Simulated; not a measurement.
YCl₃: levels and charges under dearer methods

A database entry relaxed whole under r2SCAN at zero pressure (C2/m, No. 12):

```yaml
crystal:
  lattice:
    - [3.46645, -5.98017, 0.01669]
    - [3.46645, 5.98017, 0.01669]
    - [-2.28320, 0.00000, 6.17717]
  atoms:
    - { symbol: Y, position: [0.83344, 0.16656, 0.00000] }
    - { symbol: Y, position: [0.16656, 0.83344, 0.00000] }
    - { symbol: Cl, position: [0.20816, 0.20816, 0.24152] }
    - { symbol: Cl, position: [0.79184, 0.79184, 0.75848] }
    - { symbol: Cl, position: [0.05740, 0.42256, 0.76278] }
    - { symbol: Cl, position: [0.57744, 0.94260, 0.23722] }
    - { symbol: Cl, position: [0.94260, 0.57744, 0.23722] }
    - { symbol: Cl, position: [0.42256, 0.05740, 0.76278] }
```

Its volume is 32.07 Å³ an atom, +3.3 % against the entry's 31.05, which is old or was flagged in a check.

Single points on this cell with plane-wave PAW DFT (r2SCAN 500 eV, hybrids 420 eV; fermi-dirac occupations of width 0.020 eV; no moments): r2SCAN on a 6×6×4 Γ-centred mesh; HSE06 on a 4×4×2 Γ-centred mesh; PBE0 on a 4×4×2 Γ-centred mesh.

Q: What does each level give for gap and charges?

A: The runs give:

```csv
level,"gap (eV), or kind",pressure (GPa),Bader charge of Y (e),Bader charge of Cl (e)
r2SCAN,5.30,0.0,+2.19,-0.73
HSE06,6.17,0.1,+2.20,-0.73
PBE0,6.93,0.0,+2.21,-0.74
```

Under r2SCAN the gap is 5.30 eV, over mesh and band path. HSE06 moves it by +0.87 eV and PBE0 by +1.63 eV; PBE0 keeps its exact exchange at long range, which widens the gap over HSE06's by 0.76 eV on their common mesh.

Caveats: the relaxation kept the start's symmetry; HSE06 is read on its mesh and at the zone's corners, PBE0 on its mesh alone; hybrid pressures are good to a few tenths of a GPa; no dispersion correction, so weakly bound layers or chains stand too far apart and gaps read wide; pressure is positive in compression.

Timing: 4 timed runs behind this (inputs of 8 atoms) needed 74 s to 3.6 min of wall time each, on 2 threads of Arm Neoverse V2. Launch command: `dft run input.yaml --threads 2 --pin off --max-ram 5632MiB --backend cpu --events-out ev --progress --plain --runs-dir out`. The hosts were shared with other jobs. The program was a development build.
